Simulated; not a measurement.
# Stationary points along a deformation path in SnSeS

Computed with an electronic-structure code, DFT PBEsol, scalar-relativistic, plane waves, PAW. The runs took a 420 eV cutoff, a Γ-centred 9×9×6 mesh and Gaussian smearing (0.05 eV). No spin polarisation. Energies are free energies at this smearing, counted from the undisturbed cell; pressure is positive in compression.

The starting cell (as given, not relaxed at this level; it stands at -0.7 GPa, and it needn't be the usual structure):

```
Sn Se S
1.0
     3.76020    0.00000    0.00000
    -1.88010    3.25643    0.00000
     0.00000    0.00000    6.36403
Sn Se S
1 1 1
Direct
  0.33333 0.66667 0.00765
  0.00000 0.00000 0.75771
  0.66667 0.33333 0.23464
```

The cell holds layers and no dispersion correction was added, so their binding is poorly described.

At fixed volume and fractional coordinates, lengths along (0.000, 0.000, 1.000) are scaled against those across it; ρ is that ratio over its starting value. V = 25.975 Å³/atom. Δσ is the stress along the axis less the mean stress across it (compression positive).

| ρ | ΔE (meV/atom) | Δσ (GPa) | space group |
| --- | --- | --- | --- |
| 0.850 | 81.4 | 7.23 | P3m1 |
| 0.920 | 27.9 | 5.00 | P3m1 |
| 0.960 | 9.0 | 3.13 | P3m1 |
| 1.000 | 0.0 | 0.88 | P3m1 |
| 1.100 | 24.8 | -6.08 | P3m1 |
| 1.200 | 117.7 | -13.39 | P3m1 |

Q: How does the stress give the slope of the energy, and where is the energy stationary?

A: Along the path d ln(length) is 2/3 d ln ρ on the axis and −1/3 d ln ρ across it, so dE/d ln ρ = −(2/3) V Δσ: the energy falls with ρ where Δσ is positive. Δσ vanishes or changes sign between ρ = 1.000 and 1.100, a minimum (near 1.01 by linear interpolation). Pairs of stationary points between two samples would go unseen, and could change a minimum read from distant neighbours into a maximum.

Q: Integrate that slope from ρ = 1 to 0.850 by the trapezoid rule.

A: With V/N in Å³ and 1 eV/Å³ = 160.2 GPa the slopes at ρ = 1.000, 0.960, 0.920, 0.850 are -95, -338, -541, -781 meV/atom per unit of ln ρ. The steps add 8.8 + 18.7 + 52.3 = 79.9 meV/atom, against 81.4 from the energies; the trapezoid rule misses the curvature of the slope within each step.

Forces appear on the atoms along this scan, and letting them relax would lower the energy and soften the response. The gap closes along the scan, which can put kinks into the curve.

Run times: 6 of the runs behind this (PBEsol single point; inputs of 3 atoms) needed 9.7 to 12 s of wall time each (median 12 s), on one thread (processor not recorded). The program was a development build.
